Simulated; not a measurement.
## BaTiO₃: field gradients at two levels of theory

Cell: an entry of the Crystallography Open Database (COD), its atoms then relaxed with PBE in this cell.

```
Ba Ti O
1.0
     2.82767    1.63255    2.31773
    -2.82767    1.63255    2.31773
     0.00000   -3.26511    2.31773
Ba Ti O
1 1 3
Direct
  0.99805 0.99805 0.99805
  0.48636 0.48636 0.48636
  0.51010 0.51010 0.01669
  0.01669 0.51010 0.51010
  0.51010 0.01669 0.51010
```

Atoms are numbered from 1 in the order listed; like atoms form one site, named after its first atom.

First run. All values are calculated (DFT, PBE, plane waves and PAW, scalar-relativistic, 420 eV cutoff, Γ-centred 8×8×8 k-points, Fermi–Dirac smearing 0.02 eV), not measured.

```
site  atom  V_zz (10²¹ V/m²)     η
  Ba     1              0.31  0.00
  Ti     2              1.07  0.00
   O     3              2.21  0.01
```

Second run. The same atoms and settings, except that the functional is LDA.

Q: What does the second run give?

A: 

| site | atom | V_zz | η | change of V_zz |
| --- | --- | --- | --- | --- |
| Ba | 1 | 0.29 | 0.00 | -0.02 |
| Ti | 2 | 1.10 | 0.00 | +0.03 |
| O | 3 | 1.94 | 0.01 | -0.27 |

The largest change of V_zz is on O, from 2.21 to 1.94. In per cent, |V_zz| changes by +2 on Ti, -12 on O (all sites that start above 0.5).

Without spin–orbit coupling (the program notes it for Ba) the gradients can shift by some per cent, and by up to a factor of two, as the program warns.
For the first run: At this cell the principal stresses reach 5 GPa in size with PBE, which can matter for small gradients.
For the second run: At this cell the LDA pressure is -7 GPa, so with LDA the cell would shrink if it were relaxed.

Cost: of two timed runs behind this (inputs of 5 atoms), the shorter needed 14 s of wall time and the longer 48 s, on one thread of Intel Xeon Platinum 8488C (Sapphire Rapids). Launch command: `dft run input.yaml --threads 1 --pin off --max-ram 3072MiB --backend cpu --events-out ev --progress --plain --runs-dir out`. The hosts were shared, so the times are rough. The program was a development build.
